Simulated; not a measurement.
# LiHg: lattice vibrations and screening

The task, for LiHg: find the equilibrium cell, relax to small forces and stress and get the zone-centre modes.

Program: an electronic-structure code. Level of theory: DFT PBEsol, scalar-relativistic, plane waves, PAW. These are calculated values, not measurements.

**1. Starting point**

The structure is cubic, space group Pm-3m (No. 221). Conventional cell: a = 3.287 Å, b = 3.287 Å, c = 3.287 Å, α = 90.00°, β = 90.00°, γ = 90.00°. Li (site symmetry m-3m) has 8 Hg at 2.85 Å as nearest neighbours. Hg (site symmetry m-3m) is surrounded by 8 Li at 2.85 Å.

As a file:

```cif
data_structure
_symmetry_space_group_name_H-M 'Pm-3m'
_symmetry_Int_Tables_number 221
_cell_length_a 3.2870
_cell_length_b 3.2870
_cell_length_c 3.2870
_cell_angle_alpha 90.000
_cell_angle_beta 90.000
_cell_angle_gamma 90.000
_cell_volume 35.51
loop_
_atom_site_label
_atom_site_type_symbol
_atom_site_symmetry_multiplicity
_atom_site_Wyckoff_symbol
_atom_site_fract_x
_atom_site_fract_y
_atom_site_fract_z
_atom_site_occupancy
Li1 Li 1 a 0.00000 0.00000 0.00000 1
Hg1 Hg 1 b 0.50000 0.50000 0.50000 1
```

The structure comes from the Crystallography Open Database.

**2. Quick check of gap, pressure and forces**

input.yaml

```yaml
crystal:
  lattice:
    - [3.287, 0.0, 0.0]
    - [0.0, 3.287, 0.0]
    - [0.0, 0.0, 3.287]
  atoms:
    - { symbol: Li, position: [0.0, 0.0, 0.0] }
    - { symbol: Hg, position: [0.5, 0.5, 0.5] }
basis:
  ecutwfc: 420
kpoints:
  mp_grid: { grid: [6, 6, 6] }
hamiltonian:
  xc: pbesol
scf:
  occupations: { method: gaussian, width: 0.1 }
output:
  forces: true
  stress: true
  eigenvalues: true
```

Started as:

```
$ dft run input.yaml --threads 1 --pin off --max-ram 2560MiB --backend cpu --events-out ev --progress --plain --runs-dir out
```

Standard output:

```text
[... 31 lines left out ...]
SCF 1 converged in 6 iterations: F = -13871.826000 eV  dr2 = 5.08e-10
SCF converged after 6 iterations
Free energy (F): -13871.826000 eV
Harris-Foulkes:  -13871.826000 eV  (|F-HF|=1.96e-10)
Internal energy: -13871.821687 eV  (E = F + TS)
E sigma→0 (E₀):  -13871.823844 eV
Entropy (-TS):   -0.004314 eV (-2.157 meV/atom)
Fermi energy:    11.200057 eV
--- Per-component energies (eV) ---
  E_band       = -531.373894
  E_kinetic    = 626.680773
  E_local      = -3007.132805  (includes V_loc(G=0)·N_el)
  E_nonlocal   = 41.391122
  E_hartree    = 1269.704406
  E_xc         = -230.523102
  E_vxc        = -276.739261  (∫ρ·V_xc dr)
  E_paw        = -9819.632826  (= ΣΔE_a)
  E_vpaw       = -454.982474  (= ΣTr[D̂ρ^β])
  E_aug_tail   = 0.000833  (compensation charges beyond the density's cutoff)
  E_ewald      = -2752.638739
  E_core_change = 0.328651  (= ΣΔE_core)
  E_smearing   = -0.004314  (= −TS)
  E_closure    = 0.000000  (closes the sum)
  Σ components = -13871.826000   (vs F -13871.826000, Δ=0.00e0)
--- Forces (eV/Å), atoms counted from 1 ---
  atom   1  Li    -0.00000000     0.00000000     0.00000000
  atom   2  Hg     0.00000000     0.00000000     0.00000000
  max |Σ_I F_I| component: 1.13e-28 eV/Å
--- Stress (GPa, compression-positive) ---
       -0.406777      -0.000000       0.000000
       -0.000000      -0.406777       0.000000
        0.000000       0.000000      -0.406777
  P = ⅓ Tr σ = -0.4068 GPa (-4.068 kbar)
--- Band table (eV; the first three rows and the last of 20) ---
  k-point 0: bands = ["-104.2453", "-52.6047", "-52.6047", "-52.6047", "-34.5541", "2.8534", "3.1980", "3.1980", "4.3992", "4.3992", "4.3992", "16.2501", "16.2501", "16.2501", "21.3577", "21.3577"]
  k-point 1: bands = ["-104.2453", "-52.6082", "-52.6044", "-52.6044", "-34.5532", "3.0690", "3.2289", "3.5387", "4.2836", "4.2836", "4.4094", "14.0506", "16.8275", "16.8275", "21.2851", "21.9749"]
  k-point 2: bands = ["-104.2452", "-52.6152", "-52.6039", "-52.6039", "-34.5515", "3.1973", "3.2916", "4.0650", "4.0650", "4.4299", "4.9534", "10.7926", "18.4143", "18.4143", "21.1159", "21.8141"]
  k-point 19: bands = ["-104.2446", "-52.6166", "-52.6166", "-52.6166", "-34.5447", "3.3117", "3.3117", "3.3117", "4.8703", "4.8703", "12.1904", "13.5018", "13.5018", "13.5018", "16.2900", "16.2900"]
```

Run time: 0.87 s. Hardware: 1 thread of an x86-64 CPU, shared host; peak memory 0.33 GiB.

From the probe: pressure -0.4 GPa, largest force 0.00 eV/Å, gap on this mesh none (metal). By this gap the next run takes a mesh of 12×12×12.

**3. Relaxing cell and atoms**

Edit input.yaml of step 2 so:

```diff
@@ -11,3 +11,3 @@
 kpoints:
-  mp_grid: { grid: [6, 6, 6] }
+  mp_grid: { grid: [12, 12, 12] }
 hamiltonian:
@@ -20 +20,6 @@
   eigenvalues: true
+relax:
+  adjacent_minimum: "off"
+  f_tol: 0.005
+  max_steps: 80
+  cell: { stress_tol: 0.05 }
```

Started as:

```
$ dft run input.yaml --threads 1 --pin off --max-ram 2560MiB --backend cpu --events-out ev --progress --plain --runs-dir out
```

Standard output:

```text
Warning: RAYON_NUM_THREADS=1 ignored (pool sized by the plan → 1); use --threads N
Engine: dft, x86_64-unknown-linux-gnu
Pseudopotentials: kind: paw
Pseudopotential: Li, paw, valence charge 3, recommended cutoff 420 eV (normal), Li.paw
Pseudopotential: Hg, paw, valence charge 20, recommended cutoff 420 eV (normal), Hg.paw
Functional definition: PBEsol
  exchange = pbesol_x
  correlation = pbesol_c
Crystal: 2 atoms, lattice volume = 35.514 Å³
Basis set: ecut = 420 eV, 739 PW (Γ), exchange–correlation on 48×48×48 points (8 copies of the dense FFT grid, shifted against one another)
Bands: 16, of which v1, the nominal top of the filled ones, is band 12 counted from 1 (11 counted from 0)
Symmetry: 48 space group operations
Space group: Pm-3m (ITA 221), of the structure as read, at distance tolerance 3.3e-5 Å
k-points: 84 of 1728
Non-local potential: Li, projectors of the file, l = 0: 3, l = 1: 2, l = 2: 1
Non-local potential: Hg, projectors of the file, l = 0: 3, l = 1: 2, l = 2: 2, l = 3: 1
PAW form: soft (Blöchl's): semilocal exchange-correlation on the pseudo side does not see the compensation charge
PAW frozen core: Hg, regenerated for the run's functional, and the local potential with it (the file was generated under x = pbe(κ = 0.804, μ = 0.2195149727645171), c = pbe(β = 0.06672455060314922))
PAW one-centre angular grid: Li, 110 points (default); XC on 64 Gauss nodes
PAW one-centre angular grid: Hg, 590 points (default); XC on 64 Gauss nodes
Initial density: superposition of atomic densities (neutral atoms: chi_scale 0, normalization atom), corrected by the library's trained network
Initial wavefunctions: pseudopotential atomic-orbital guess
Functional: x = pbesol(κ = 0.804, μ = 0.12345679012345678), c = pbesol(β = 0.046)
SCF iter   1: F=—  HF=-13871.854884 eV  |F-HF|=—  |Δ(HF+E_count)|=         —  Δρ=3.17e-3  dr2=3.47e-3  ethr=1.77e-3  ⟨swp⟩=5.5  Hψ=6175  notcnv=0
preconditioner: auto → none  [metal: Δε(μ)=0.053 eV  Ē_g=12.845 eV  σ=0.100 eV  W_gap=0.28  n_scr=6 (ndim 8)  ℏωp=22.5 eV  f_vac=0.000  D(μ)=0.48/eV (n_scr^D=0)  sad-step TF]
SCF iter   2: F=—  HF=-13871.853778 eV  |F-HF|=—  |Δ(HF+E_count)|=   1.11e-3  Δρ=1.36e-3  dr2=6.01e-4  ethr=1.51e-5  ⟨swp⟩=2.2  Hψ=2634  notcnv=0
SCF iter   3: F=—  HF=-13871.853434 eV  |F-HF|=—  |Δ(HF+E_count)|=   3.44e-4  Δρ=2.09e-4  dr2=1.28e-5  ethr=2.61e-6  ⟨swp⟩=2.0  Hψ=1806  notcnv=0
SCF iter   4: F=—  HF=-13871.853433 eV  |F-HF|=—  |Δ(HF+E_count)|=   9.16e-7  Δρ=1.13e-4  dr2=4.69e-6  ethr=5.55e-8  ⟨swp⟩=2.0  Hψ=1816  notcnv=0  defer=1
iter 5 did not close the SCF: its close was put off for the readings that it lacked (scf_convergence_deferred on its scf_iter line)
SCF iter   5: F=-13871.853431 eV  HF=-13871.853431 eV  |F-HF|=1.55e-8  |Δ(HF+E_count)|=   1.31e-6  Δρ=1.31e-5  dr2=5.13e-8  ethr=2.04e-8  ⟨swp⟩=2.2  Hψ=1954  notcnv=0
SCF iter   6: F=-13871.853431 eV  HF=-13871.853431 eV  |F-HF|=1.25e-9  |Δ(HF+E_count)|=   4.04e-9  Δρ=1.69e-6  dr2=1.40e-9  ethr=2.23e-10  ⟨swp⟩=3.2  Hψ=4938  notcnv=0
SCF 1 converged in 6 iterations: F = -13871.853431 eV  dr2 = 1.40e-9
relax step   1: F+E_penalty+E_count = -13871.85343147 eV  Δ(F+E_penalty+E_count) = +0.000e0 eV  max|allowed force component| = 1.310e-28 eV/Å  Δτ_max = 0.0000 Å  P = -1.015 GPa  Ω = 35.514 Å³  (6 SCF iters, dr2 threshold 1.00e-7 eV, accepted)
Crystal: 2 atoms, lattice volume = 34.224 Å³
Basis set: ecut = 420 eV, 691 PW (Γ), exchange–correlation on 48×48×48 points (8 copies of the dense FFT grid, shifted against one another)
Initial density: handed on by an earlier stage of this run
Initial wavefunctions: those handed on with the density
iter 1 solved again at ethr=1.61e-5 eV; its pass at ethr=3.10e-3 eV (dr2=3.70e-3 eV) is discarded
SCF iter   1: F=—  HF=-13871.857723 eV  |F-HF|=—  |Δ(HF+E_count)|=         —  Δρ=2.43e-3  dr2=3.76e-3  ethr=1.61e-5  ⟨swp⟩=1.0  Hψ=8074  notcnv=0
preconditioner: auto → none  [insulator: Δε(μ)=0.143 eV  Ē_g=13.068 eV  σ=0.100 eV  W_gap=0.51  n_scr=6 (ndim 8)  ℏωp=22.9 eV  f_vac=0.000  D(μ)=0.46/eV (n_scr^D=0)  ε∞_Penn≈4.1]
SCF iter   2: F=—  HF=-13871.856494 eV  |F-HF|=—  |Δ(HF+E_count)|=   1.23e-3  Δρ=1.35e-3  dr2=3.85e-4  ethr=1.61e-5  ⟨swp⟩=2.0  Hψ=1872  notcnv=0
SCF iter   3: F=—  HF=-13871.856350 eV  |F-HF|=—  |Δ(HF+E_count)|=   1.44e-4  Δρ=3.53e-4  dr2=3.49e-5  ethr=1.68e-6  ⟨swp⟩=2.1  Hψ=2175  notcnv=0
SCF iter   4: F=—  HF=-13871.856337 eV  |F-HF|=—  |Δ(HF+E_count)|=   1.35e-5  Δρ=5.63e-5  dr2=5.38e-7  ethr=1.52e-7  ⟨swp⟩=2.1  Hψ=1704  notcnv=0
SCF iter   5: F=-13871.856337 eV  HF=-13871.856337 eV  |F-HF|=1.82e-11  |Δ(HF+E_count)|=   1.18e-7  Δρ=3.44e-6  dr2=1.61e-9  ethr=8.70e-10  ⟨swp⟩=5.3  Hψ=5999  notcnv=0
SCF 2 converged in 5 iterations: F = -13871.856337 eV  dr2 = 1.61e-9
relax step   2: F+E_penalty+E_count = -13871.85633658 eV  Δ(F+E_penalty+E_count) = -2.905e-3 eV  max|allowed force component| = 5.806e-30 eV/Å  Δτ_max = 0.0000 Å  P = +0.409 GPa  Ω = 34.224 Å³  energy of the carried Pulay correction = +2.479e-4 eV  (5 SCF iters, dr2 threshold 2.00e-7 eV, accepted)
Crystal: 2 atoms, lattice volume = 34.585 Å³
iter 1 solved again at ethr=8.60e-7 eV; its pass at ethr=3.10e-3 eV (dr2=1.98e-4 eV) is discarded
SCF iter   1: F=—  HF=-13871.856816 eV  |F-HF|=—  |Δ(HF+E_count)|=         —  Δρ=6.99e-4  dr2=3.14e-4  ethr=8.60e-7  ⟨swp⟩=2.3  Hψ=7864  notcnv=0
eigensolver tolerance schedule calibrated: the retry pair's looser diagonalisation under-reported the residual by θ = 0.37 (0.10/decade); ethr = c·dr2/N_el runs at the constant in force after the calibration composes with the one it found (an armed cap, an earlier calibration), c = 9.2e-2
preconditioner: auto → none  [metal: Δε(μ)=0.144 eV  Ē_g=13.070 eV  σ=0.100 eV  W_gap=0.49  n_scr=6 (ndim 8)  ℏωp=22.8 eV  f_vac=0.000  D(μ)=0.47/eV (n_scr^D=0)]
SCF iter   2: F=—  HF=-13871.856713 eV  |F-HF|=—  |Δ(HF+E_count)|=   1.03e-4  Δρ=3.92e-4  dr2=3.29e-5  ethr=8.60e-7  ⟨swp⟩=2.0  Hψ=1890  notcnv=0
SCF iter   3: F=—  HF=-13871.856698 eV  |F-HF|=—  |Δ(HF+E_count)|=   1.56e-5  Δρ=1.02e-4  dr2=3.00e-6  ethr=1.32e-7  ⟨swp⟩=2.0  Hψ=2137  notcnv=0
SCF iter   4: F=-13871.856696 eV  HF=-13871.856696 eV  |F-HF|=1.29e-8  |Δ(HF+E_count)|=   1.35e-6  Δρ=1.62e-5  dr2=4.48e-8  ethr=8.00e-10  ⟨swp⟩=3.2  Hψ=5501  notcnv=0
SCF 3 converged in 4 iterations: F = -13871.856696 eV  dr2 = 4.48e-8
relax step   3: F+E_penalty+E_count = -13871.85669626 eV  Δ(F+E_penalty+E_count) = -3.597e-4 eV  max|allowed force component| = 4.709e-30 eV/Å  Δτ_max = 0.0000 Å  P = -0.022 GPa  Ω = 34.585 Å³  energy of the carried Pulay correction = +1.776e-4 eV  (4 SCF iters, dr2 threshold 2.00e-7 eV, accepted)
Initial wavefunctions: pseudopotential atomic-orbital guess (no wavefunctions were taken with the density)
iter 1 solved again at ethr=7.10e-9 eV; its pass at ethr=3.10e-3 eV (dr2=1.63e-6 eV) is discarded
SCF iter   1: F=—  HF=-13871.856518 eV  |F-HF|=—  |Δ(HF+E_count)|=         —  Δρ=5.47e-5  dr2=1.69e-7  ethr=7.10e-9  ⟨swp⟩=3.8  Hψ=9925  notcnv=0
preconditioner: auto → none  [metal: Δε(μ)=0.144 eV  Ē_g=13.053 eV  σ=0.100 eV  W_gap=0.49  n_scr=6 (ndim 8)  ℏωp=22.8 eV  f_vac=0.000  D(μ)=0.46/eV (n_scr^D=0)]
SCF iter   2: F=—  HF=-13871.856515 eV  |F-HF|=—  |Δ(HF+E_count)|=   3.87e-6  Δρ=2.68e-5  dr2=4.19e-8  ethr=7.33e-10  ⟨swp⟩=2.2  Hψ=2093  notcnv=0
SCF iter   3: F=—  HF=-13871.856515 eV  |F-HF|=—  |Δ(HF+E_count)|=   3.78e-8  Δρ=6.82e-6  dr2=1.41e-8  ethr=1.82e-10  ⟨swp⟩=2.1  Hψ=1871  notcnv=0
SCF iter   4: F=—  HF=-13871.856515 eV  |F-HF|=—  |Δ(HF+E_count)|=   3.70e-9  Δρ=7.39e-7  dr2=6.43e-11  ethr=6.12e-11  ⟨swp⟩=2.0  Hψ=1898  notcnv=0
SCF iter   5: F=-13871.856515 eV  HF=-13871.856515 eV  |F-HF|=7.28e-12  |Δ(HF+E_count)|=  2.91e-11  Δρ=1.03e-7  dr2=2.28e-12  ethr=1.00e-12  ⟨swp⟩=5.0  Hψ=5053  notcnv=0
SCF 4 converged in 5 iterations: F = -13871.856515 eV  dr2 = 2.28e-12
relax step   4: F+E_penalty+E_count = -13871.85651454 eV  Δ(F+E_penalty+E_count) = +1.817e-4 eV  max|allowed force component| = 6.336e-30 eV/Å  Δτ_max = 0.0000 Å  P = -0.021 GPa  Ω = 34.585 Å³  stress off target by 2.08e-2 GPa  SCF on the basis re-selected at this cell (its energy is not comparable with the rows above)  (5 SCF iters)
basis re-selected at this cell: Δ(F+E_penalty+E_count) = +1.817e-4 eV, ΔP = +0.001 GPa vs the last step (what re-selecting the basis moved, of the pressure what is left beyond the Pulay correction that the steps carried, after the strain that the cell walked since its last selection, with what the two solves' SCF thresholds leave and, on support functions, any second-order correction that the steps lacked; it is no measure of the basis error at this ecutwfc). This SCF's stress stands 2.08e-2 GPa from its target on what of the cell is left free (relax.cell.stress_tol is 5.00e-2 GPa) and its largest allowed force component is 6.34e-30 eV/Å (relax.f_tol is 5.00e-3 eV/Å): within both
SCF converged after 5 iterations
Free energy (F): -13871.856515 eV
Harris-Foulkes:  -13871.856515 eV  (|F-HF|=7.28e-12)
Internal energy: -13871.854190 eV  (E = F + TS)
E sigma→0 (E₀):  -13871.855352 eV
Entropy (-TS):   -0.002325 eV (-1.162 meV/atom)
Fermi energy:    11.509148 eV
--- Per-component energies (eV) ---
  E_band       = -523.724981
  E_kinetic    = 626.773656
  E_local      = -2965.897586  (includes V_loc(G=0)·N_el)
  E_nonlocal   = 41.337178
  E_hartree    = 1252.827165
  E_xc         = -230.658316
  E_vxc        = -276.926773  (∫ρ·V_xc dr)
  E_paw        = -9819.497134  (= ΣΔE_a)
  E_vpaw       = -454.666587  (= ΣTr[D̂ρ^β])
  E_aug_tail   = 0.000881  (compensation charges beyond the density's cutoff)
  E_ewald      = -2777.068685
  E_core_change = 0.328651  (= ΣΔE_core)
  E_smearing   = -0.002325  (= −TS)
  E_closure    = -0.000000  (closes the sum)
  Σ components = -13871.856515   (vs F -13871.856515, Δ=0.00e0)
--- Forces (eV/Å), atoms counted from 1 ---
  atom   1  Li    -0.00000000     0.00000000     0.00000000
  atom   2  Hg     0.00000000     0.00000000    -0.00000000
  max |Σ_I F_I| component: 1.26e-29 eV/Å
--- Stress (GPa, compression-positive) ---
       -0.020803      -0.000000       0.000000
       -0.000000      -0.020803      -0.000000
        0.000000      -0.000000      -0.020803
  P = ⅓ Tr σ = -0.0208 GPa (-0.208 kbar)
--- Band table (eV; the first three rows and the last of 84) ---
  k-point 0: bands = ["-103.9201", "-52.2790", "-52.2790", "-52.2790", "-34.1091", "3.0936", "3.4771", "3.4771", "4.7471", "4.7471", "4.7471", "16.7029", "16.7029", "16.7029", "21.9184", "21.9184"]
  k-point 1: bands = ["-103.9201", "-52.2801", "-52.2789", "-52.2789", "-34.1088", "3.1793", "3.4858", "3.5362", "4.7138", "4.7138", "4.7500", "15.9873", "16.8543", "16.8543", "21.8932", "22.4164"]
  k-point 2: bands = ["-103.9201", "-52.2830", "-52.2787", "-52.2787", "-34.1081", "3.3216", "3.5098", "3.8208", "4.6245", "4.6245", "4.7579", "14.4906", "17.2965", "17.2965", "21.8211", "22.6383"]
  k-point 83: bands = ["-103.9192", "-52.2925", "-52.2925", "-52.2925", "-34.0984", "3.5960", "3.5960", "3.5960", "5.2411", "5.2411", "12.7507", "13.9093", "13.9093", "13.9093", "16.7801", "16.7801"]
--- Relaxed structure (3 steps of the walk, 3 accepted, 1 SCFs on fresh bases) ---
  F+E_penalty+E_count = -13871.85651454 eV   max|allowed force component| = 6.336e-30 eV/Å   (the final SCF, on the basis selected at the relaxed cell)
  cell:  # Å, volume = 34.5849 Å³
    - [3.2580841746898703, -1.9901276092001435e-33, 9.62964972193618e-34]
    - [-2.246918268451775e-33, 3.2580841746898703, -4.814824860968089e-35]
    - [-1.9259299443872356e-34, -4.814824860968089e-35, 3.2580841746898703]
  atoms:
    - { symbol: Li, position: [-5.0780020843912365e-34, -7.812310899045623e-35, -1.1718466348568517e-34] }
    - { symbol: Hg, position: [0.5, 0.5, 0.5] }
```

Wall time 8.9 s (1 thread of an x86-64 CPU, shared host); peak memory 0.4 GiB.

Relaxation path:

```csv
step,energy from step 1 (eV/cell),largest force component (eV/Å),pressure (GPa),volume (Å³)
1,0.0000,0.0000,-1.01,35.51
2,-0.0029,0.0000,0.41,34.22
3,-0.0033,0.0000,-0.02,34.58
4,-0.0031,0.0000,-0.02,34.58
```

Step 1 is the start. Step 4 repeats the geometry before it on a plane-wave basis chosen anew for that cell, so its energy need not be comparable with the rows above.

|  | before | after | change |
| --- | --- | --- | --- |
| a (Å) | 3.287 | 3.258 | -0.9 % |
| b (Å) | 3.287 | 3.258 | -0.9 % |
| c (Å) | 3.287 | 3.258 | -0.9 % |
| volume (Å³/atom) | 17.76 | 17.29 | -2.6 % |
| shortest distance (Å) | 2.847 | 2.822 | -0.9 % |
| space group (0.01 Å) | Pm-3m | Pm-3m | same |

The run keeps the 48 symmetry operations of the start, so it could not have lowered the symmetry.

(Continued in part 2 of 2.)
